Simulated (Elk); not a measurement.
**Moving the functional in CsSnI3**

```
CELL_PARAMETERS angstrom
6.20570 0.00000 0.00000
0.00000 6.20570 0.00000
0.00000 0.00000 6.20570
ATOMIC_POSITIONS crystal
Cs 0.00000 0.00000 0.00000
I 0.50000 0.50000 0.00000
I 0.50000 0.00000 0.50000
I 0.00000 0.50000 0.50000
Sn 0.50000 0.50000 0.50000
```

The cell comes from a database or a generator and needn't be the form met in nature.

The cell was measured well above room temperature.

Kept alike: task band structure; k mesh 5 × 5 × 5; occupations fermi-dirac, width 0.05 eV; no spin polarisation. Program: Elk, all-electron APW+lo. The mesh is that of the run's cell of 5 atoms. No spin-orbit coupling.

| functional | band gap (eV) |
| --- | --- |
| LDA | 0.310 |
| PBE | 0.312 |
| PBEsol | 0.270 |
| TB-mBJ | 0.583 |

Spin-orbit coupling, left out here, moves the band edges of heavy atoms and can close or invert small gaps. Gaps are the smaller of the mesh's and the band path's.

The band gap runs from 0.270 (PBEsol) to 0.583 eV (TB-mBJ). From PBE: LDA -0.002; PBEsol -0.042; TB-mBJ +0.271.

Wall time of the runs with 5 atoms in the input: LDA band structure, 44 s; PBEsol band structure, 45 s; PBE band structure, 48 s; TB-mBJ band structure, 3.4 min. They ran on 8 threads of Arm Neoverse V1. Launch command: `OMP_NUM_THREADS=8 elk`. This isn't a like-for-like benchmark. The hosts were shared with other jobs.
